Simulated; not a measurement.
**NaS: what changed settings do**

The reference input for the program (plane-wave DFT with PAW):

```yaml
crystal:
  lattice:
    - [0.0, 2.86999, 2.86999]
    - [2.86999, 0.0, 2.86999]
    - [2.86999, 2.86999, 0.0]
  atoms:
    - { symbol: Na, position: [0.0, 0.0, 0.0] }
    - { symbol: S, position: [0.5, 0.5, 0.5], spin: 1.0 }
basis:
  ecutwfc: 420
kpoints:
  mp_grid: { grid: [4, 4, 4] }
hamiltonian:
  xc: pbe
scf:
  occupations: { method: gaussian, width: 0.1 }
  lower_state_search: "off"
output:
  forces: true
  stress: true
  eigenvalues: true
  populations: true
magnetization:
  spin_polarized: true
```

Command:

```bash
dft run input.yaml --threads 1 --pin off --max-ram 1331MiB --backend cpu --events-out ev --progress --plain --runs-dir out
```

The run converges in 9 SCF iterations on 8 irreducible k-points: pressure -0.16 GPa, no gap, cell moment 1.00 μB. It warns that the state wasn't tested for a lower one.

The inputs are trials, many of them unsound on purpose. Their numbers show the effect of the settings and aren't properties of the material. Each trial's input is given as a difference from the reference's; energies are extrapolated to zero smearing where there is one, and pressure is positive in compression. Charged cells sit in a uniform background, and their pressures hang on that convention.

Trial 1 (strained):

```diff
 crystal:
   lattice:
-    - [0.0, 2.86999, 2.86999]
-    - [2.86999, 0.0, 2.86999]
-    - [2.86999, 2.86999, 0.0]
+    - [-0.0501895948, 2.8104151882, 3.261500104]
+    - [2.7667912327, 0.0797124691, 3.1315980401]
+    - [2.7991044044, 2.712826296, 0.0473992974]
   atoms:
-    - { symbol: S, position: [0.5, 0.5, 0.5], spin: 1.0 }
+    - { symbol: S, position: [0.5, 0.5, 0.5] }
 basis:
-  ecutwfc: 420
+  ecutwfc: "15 Ry"
 kpoints:
-  mp_grid: { grid: [4, 4, 4] }
+  mp_grid: { kspacing: 0.56 }
+  band_path: { path: [[0, 0, 0], [0.5, 0, 0], [0.5, 0.5, 0.5]], npoints: 4 }
 scf:
-  occupations: { method: gaussian, width: 0.1 }
-  lower_state_search: "off"
+  occupations: { method: tetrahedron, width: 0.05 }
+  convergence: { dr2_threshold: "1e-6 eV" }
+  max_iter: 71
 output:
-  populations: true
 magnetization:
+  initial_magnetization: 6.0
```

The run converges in 13 SCF iterations on 36 irreducible k-points: energy 1.42 eV per atom above the reference, pressure 0.11 GPa (unreliable at so low a cutoff), no gap, cell moment 1.00 μB. It warns that the printed bands weren't solved further after the SCF; that the cutoff lies under the recommended one, 420 eV for these potentials; that the SCF threshold is loose for the forces; that the smearing width isn't read; that the state wasn't tested for a lower one; that the SCF threshold is loose for the stress; that forces and stress under tetrahedra may miss the energy's slope.

Trial 2 (strained):

```diff
 crystal:
   lattice:
-    - [0.0, 2.86999, 2.86999]
-    - [2.86999, 0.0, 2.86999]
-    - [2.86999, 2.86999, 0.0]
+    - [0.2615669424, 2.9065315479, 2.8369153513]
+    - [2.9968658893, -0.0267400751, 3.1252223688]
+    - [2.8520053702, 3.0499780463, 0.118120444]
   atoms:
-    - { symbol: S, position: [0.5, 0.5, 0.5], spin: 1.0 }
+    - { symbol: S, position: [0.5, 0.5, 0.5], spin: 0.89 }
+total_charge: -2
 basis:
-  ecutwfc: 420
+  ecutwfc: 150
 hamiltonian:
-  xc: pbe
+  xc: pbesol
 scf:
+  mixing: { algorithm: anderson, beta: 0.32 }
+  convergence: { dr2_threshold: "1e-3 eV" }
+  max_iter: 57
```

The run converges in 17 SCF iterations on 36 irreducible k-points: pressure -8.16 GPa (with the neutralising background of the charged cell) (unreliable at so low a cutoff), no gap, cell moment 0.00 μB. It warns that the cutoff lies under the recommended one, 420 eV for these potentials; that the SCF threshold is loose for the forces; that the starting moments were lost; that the state wasn't tested for a lower one; that the SCF threshold is loose for the stress.

Trial 3:

```diff
 crystal:
   atoms:
-    - { symbol: S, position: [0.5, 0.5, 0.5], spin: 1.0 }
+    - { symbol: S, position: [0.5, 0.5, 0.5], spin: 0.89 }
 basis:
-  ecutwfc: 420
+  ecutwfc: "17 Ry"
 hamiltonian:
+  hubbard: { sites: [{ species: S, l: p, u_eff: 3.9 }] }
 scf:
-  occupations: { method: gaussian, width: 0.1 }
+  occupations: { method: tetrahedron }
```

The run converges in 11 SCF iterations on 8 irreducible k-points: pressure -0.51 GPa (unreliable at so low a cutoff), no gap, cell moment 1.00 μB. It warns that the printed bands weren't solved further after the SCF; that the cutoff lies under the recommended one, 420 eV for these potentials; that the count of filled bands differs between k-points; that the state wasn't tested for a lower one; that forces and stress under tetrahedra may miss the energy's slope. Under a U the state reached may not be the lowest.

Trial 4:

```diff
 crystal:
   atoms:
-    - { symbol: S, position: [0.5, 0.5, 0.5], spin: 1.0 }
+    - { symbol: S, position: [0.5, 0.5, 0.5] }
 scf:
-  lower_state_search: "off"
 output:
-  populations: true
-magnetization:
-  spin_polarized: true
```

The run converges in 10 SCF iterations on 8 irreducible k-points: energy 43.4 meV per atom above the reference, pressure -0.68 GPa, no gap.

Trial 5:

```diff
 crystal:
   atoms:
-    - { symbol: S, position: [0.5, 0.5, 0.5], spin: 1.0 }
+    - { symbol: S, position: [0.5, 0.5, 0.5], spin: 0.89 }
 kpoints:
-  mp_grid: { grid: [4, 4, 4] }
+  mp_grid: { grid: [2, 2, 2], shift: [0.96, 0.65, 0.33] }
 hamiltonian:
+  hubbard: { sites: [{ species: S, l: p, u_eff: 4.3 }] }
 scf:
+  eigensolver: { real_solve: false }
+  max_iter: 80
+  convergence: { dr2_threshold: "1e-4 eV" }
```

The run converges in 17 SCF iterations on 8 irreducible k-points: pressure -0.27 GPa, no gap, cell moment 1.00 μB. It warns that the count of filled bands differs between k-points; that the SCF threshold is loose for the forces; that the state may be a saddle point, with a lower one beside it; that the SCF threshold is loose for the stress; that the mesh lowers the symmetry.

Trial 6:

```diff
 crystal:
   atoms:
-    - { symbol: S, position: [0.5, 0.5, 0.5], spin: 1.0 }
+    - { symbol: S, position: [0.5, 0.5, 0.5], spin: 0.89 }
 kpoints:
+  band_path: { path: [[0, 0, 0], [0.5, 0, 0], [0.5, 0.5, 0.5]], npoints: 4 }
 hamiltonian:
-  xc: pbe
+  xc: pbesol
```

The run converges in 10 SCF iterations on 8 irreducible k-points: pressure -1.45 GPa, no gap, cell moment 1.00 μB.

Wall-clock times with 2 atoms in the input: PBE single point (3 runs), 1.5 to 4.5 s each; PBEsol single point (2 runs), 2.6 to 5.7 s each; PBE+U single point (2 runs), 2.4 to 7.6 s each. They ran on one thread (processor not recorded). Each time covers all that its run computed. The program was a development build.
